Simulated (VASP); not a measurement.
Here is a VASP 6.6.1 calculation.

Contents of INCAR:

```
  ALGO = Fast
  EDIFF = 1E-6
  ENCUT = 520
  GGA = PE
  ISIF = 2
  ISMEAR = 0
  LASPH = True
  LCHARG = False
  LREAL = Auto
  LWAVE = False
  NBANDS = 67
  NELM = 60
  PREC = Accurate
  SIGMA = 0.1
```

File KPOINTS:

```
k-points
0
Gamma
  2 2 3
```

The input POSCAR:

```
Hf8Si7
1.0
    6.9062790000      0.0000000000      0.0000000000
    0.0000000000      7.5629220000      0.0000000000
    0.0000000000      0.0000000000      5.2361000000
Si Hf
7 8
Direct
    0.0005593461      0.0002308632      0.5000540479
    0.4535729008      0.3779309108      0.1367764176
    0.5435511655      0.1275834922      0.8565944119
    0.9677426875      0.3600468179      0.3794022268
    0.0333716608      0.6404035372      0.6206909723
    0.4575639067      0.8728655406      0.1435010790
    0.5475423162      0.6225178575      0.8633173545
    0.1750058172      0.1251530824      0.0945982697
    0.3188942989      0.3773154080      0.6266771070
    0.6651222750      0.1295131696      0.3682546170
    0.8309819224      0.3752228305      0.8765038865
    0.1701337290      0.6252264667      0.1235896946
    0.3359930869      0.8709362598      0.6318420198
    0.6822203389      0.6231344182      0.3734155192
    0.8261093999      0.8752955538      0.9054977942
```

Potentials or basis: VASP PAW PBE potentials, release 64 (Si, Hf_pv).

Command:

```bash
$ cat potpaw_PBE.64/Si/POTCAR potpaw_PBE.64/Hf_pv/POTCAR > POTCAR
$ mpirun -np 1 vasp_std > vasp.out
```

(1) What does it give for the largest force?

(2) Estimate the band gap on the k mesh.

(3) Predict the pressure.

## Answers

(1) 0.017 eV/Å.

(2) none (metal or under the smearing width).

(3) -1.0 GPa.

Caveat: the k mesh is coarse (spacing up to 0.45 Å⁻¹), so the values aren't converged.

Run time: the PBE single point behind this (15 atoms in its input) took 2.8 min of wall time on one MPI rank of Intel Xeon Platinum 8488C (Sapphire Rapids). The host was shared with other jobs, which can slow a run.
